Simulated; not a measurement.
# LiHS: field gradients at two levels of theory

Cell: a computed structure from the Materials Project (it need not be an observed phase), taken as it stands.

Space group Pcca (No. 54); a = 12.3310, b = 3.9573, c = 7.9160 Å.

| site | Wyckoff | site symmetry | x | y | z |
| --- | --- | --- | --- | --- | --- |
| Li | 8f | 1 | 0.8750 | 0.5003 | 0.0031 |
| H9 | 4c | .2. | 0.0000 | 0.1451 | 0.2500 |
| H13 | 4d | ..2 | 0.7500 | 0.0000 | 0.8238 |
| S17 | 4c | .2. | 0.0000 | 0.4866 | 0.2500 |
| S21 | 4d | ..2 | 0.7500 | 0.0000 | 0.9944 |

One atom of each set is listed.

First run. All values are calculated (DFT, PBE, plane waves and PAW, scalar-relativistic, 420 eV cutoff, Γ-centred 3×7×4 k-points, Fermi–Dirac smearing 0.02 eV), not measured.

| site | V_zz (10²¹ V/m²) | η |
| --- | --- | --- |
| Li | -0.023 | 0.16 |
| H9 | 2.20 | 0.02 |
| H13 | 2.21 | 0.02 |
| S17 | 17.52 | 0.13 |
| S21 | 17.49 | 0.13 |

Second run. The same atoms and settings, except that the functional is r2SCAN and the cutoff is 500 eV.

Question: Given the first result, estimate the second.

Answer: 

```json
{"site": "Li", "V_zz": "-0.016", "η": "0.35", "change of V_zz": "+0.01"}
{"site": "H9", "V_zz": "2.19", "η": "0.02", "change of V_zz": "-0.01"}
{"site": "H13", "V_zz": "2.20", "η": "0.02", "change of V_zz": "-0.01"}
{"site": "S17", "V_zz": "17.78", "η": "0.11", "change of V_zz": "+0.26"}
{"site": "S21", "V_zz": "17.75", "η": "0.11", "change of V_zz": "+0.26"}
```

The largest change of V_zz is on S17, from 17.52 to 17.78. In per cent, |V_zz| changes by -1 on H, +1 on S (all sites that start above 0.5).

Time and hardware: of two timed runs behind this (inputs of 24 atoms), the shorter took 47 s of wall time and the longer 98 s, on one thread of Intel Xeon Platinum 8488C (Sapphire Rapids). Launch command: `dft run input.yaml --threads 1 --pin off --max-ram 2560MiB --backend cpu --events-out ev --progress --plain --runs-dir out`. The hosts were shared, and the program was a development build.
